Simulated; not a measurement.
## BaFeO3

**What was measured.** From “X-ray spectroscopic study of BaFeO3 thin films; an Fe ^4+ ferromagnetic insulator”, 2014, arxiv:1409.5538, for a powder of BaFeO3: lattice constant a 3.97 Å.

Level of theory: DFT, PBE+U (U_eff = 4 eV on Fe 3d), scalar-relativistic, collinear spin; plane waves to 420 eV with PAW datasets, 6×6×6 k-mesh, Gaussian smearing of 0.05 eV; PAW files: the program's generated set soft_2.

```
Ba Fe O
1.0
     4.00071    0.00000    0.00000
     0.00000    4.00071    0.00000
     0.00000    0.00000    4.00071
Ba Fe O
1 1 3
Cartesian
  0.0000 0.0000 0.0000
  2.0004 2.0004 2.0004
  2.0004 2.0004 0.0000
  0.0000 2.0004 2.0004
  2.0004 0.0000 2.0004
```

The chain of runs began from a cell as deposited in COD, expanded in volume. Of that entry: the entry's cell lengths or inner coordinates differ somewhat from later room-temperature determinations.

Magnetic state: ferromagnetic, site spin moments Fe 3.55; O 0.06 μB.

The cell above was scaled in volume, its shape and atoms being fixed by the lattice's symmetry. Energies are counted from the cell above.

```json
{"V (Å³/atom)": "12.10", "ΔE (meV/atom)": "17.4", "P (GPa)": "8.3", "largest moment (μB)": "3.47"}
{"V (Å³/atom)": "12.29", "ΔE (meV/atom)": "9.0", "P (GPa)": "5.8", "largest moment (μB)": "3.50"}
{"V (Å³/atom)": "12.55", "ΔE (meV/atom)": "2.1", "P (GPa)": "2.7", "largest moment (μB)": "3.52"}
{"V (Å³/atom)": "12.81", "ΔE (meV/atom)": "0.0", "P (GPa)": "0.0", "largest moment (μB)": "3.55"}
{"V (Å³/atom)": "13.06", "ΔE (meV/atom)": "1.9", "P (GPa)": "-2.3", "largest moment (μB)": "3.59"}
{"V (Å³/atom)": "13.32", "ΔE (meV/atom)": "7.3", "P (GPa)": "-4.4", "largest moment (μB)": "3.62"}
{"V (Å³/atom)": "13.70", "ΔE (meV/atom)": "21.6", "P (GPa)": "-7.2", "largest moment (μB)": "3.66"}
{"V (Å³/atom)": "14.09", "ΔE (meV/atom)": "41.7", "P (GPa)": "-9.1", "largest moment (μB)": "3.71"}
```

**Question.** What do the points give for the equilibrium volume, the bulk modulus and its pressure derivative (third-order Birch–Murnaghan)?

**Answer.** V0 = 12.81 Å³/atom, B0 = 127 GPa, B0′ = 5.0.

B0·V0 = 127.2 GPa × 12.81 Å³ = 10.17 eV/atom sets the scale: near the minimum ΔE ≈ ½ B0 V0 x², with x = V/V0 − 1, and a pressure of 1.3 GPa squeezes the volume by about 1 %. At the ends of the curve: x = −5.5 % predicts 15.5 meV/atom and the run gives 17.4; x = +10.0 % predicts 50.5 meV/atom and the run gives 41.7. Compression costs more and expansion less than the parabola says, since the crystal stiffens as it shrinks; B0′ measures that.

The moment grows with the volume: wider spacing narrows the bands, and exchange then polarises them more fully.

**Against experiment.** A measured lattice constant a of BaFeO3 is 3.97 Å (powder; quoted in “X-ray spectroscopic study of BaFeO3 thin films; an Fe ^4+ ferromagnetic insulator”, 2014, arxiv:1409.5538); the calculated 4.001 Å misses it by +0.8 %. The calculation is for a static lattice, without zero-point motion or thermal expansion.

With a Hubbard U or exact exchange the result depends on the state in which the open shell ends, and a lower one can't be excluded. No spin–orbit coupling, a notable omission for heavy elements. Site moments are of spin, integrated over atomic spheres. Only parallel moments were tried, so the real magnetic order may be another. The run is a metal.

Time and hardware: 8 of the runs behind this (inputs of 5 atoms) needed 1.1 to 8 s of wall time each (median 1.3 s), on 4 threads of AMD EPYC 9R45 (Zen 5). Launch command: `dft run input.yaml --threads 4 --pin off --max-ram 7168MiB --backend cpu --events-out ev --progress --plain --runs-dir out`. The hosts were shared with other jobs. The program was a development build.
